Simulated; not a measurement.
## GaAs: what symmetry allows forces and stress to be

```xyz
2
Lattice="0.0000 2.7971 2.7971 2.9102 -0.1131 2.9102 2.7971 2.7971 0.0000" Properties=species:S:1:pos:R:3 pbc="T T T"
Ga   -0.0182    0.0182   -0.0182
As    4.2986    4.0926    4.2986
```

All numbers below come from DFT PBE, scalar-relativistic, plane waves, PAW.

Plane waves to 420 eV, a k mesh through Γ of 12×12×12 on the computed 2-atom cell and Gaussian smearing (0.05 eV); no spin polarisation.

This distorted cell has space group R3m, with 6 operations.

**Question.** Without a calculation: in which directions can each atom feel a force?

**Answer.** A force must be left unchanged by every operation that keeps its atom in place, so it lies in the space that those operations leave fixed. Atoms that the group maps onto each other feel forces of one size.
```tsv
atom	site symmetry	operations at the site	equivalent to atom	allowed force (Cartesian)
Ga1	3m	6	1	along (0.58, -0.58, 0.58)
As2	3m	6	2	along (0.58, -0.58, 0.58)
```

That leaves 2 independent force components of 6, tied by 1 condition that the forces sum to zero, so 1 remains. A relaxation in this cell that keeps the symmetry moves the atoms in these directions alone.

**Question.** And the stress tensor?

**Answer.** It must be invariant under the point group, which leaves 2 independent components: xx = yy, xx = zz, yy = zz, yz = xy. Further linear relations between components hold in this frame.

**Question.** Do the computed values obey this?

**Answer.** Yes. Forces (eV/Å):
```
Ga1  0.436 -0.436  0.436
As2 -0.436  0.436 -0.436
```

Stress (GPa, compression positive, xx yy zz yz xz xy): 2.28 2.28 2.28 3.04 -3.04 3.04. The program imposes the same operations on density, forces and stress, so this confirms the analysis and is no independent test of the calculation.

Run time: the PBE single point behind this (2 atoms in its input) took 16 s (wall time) on one thread (processor not recorded). The program was a development build.
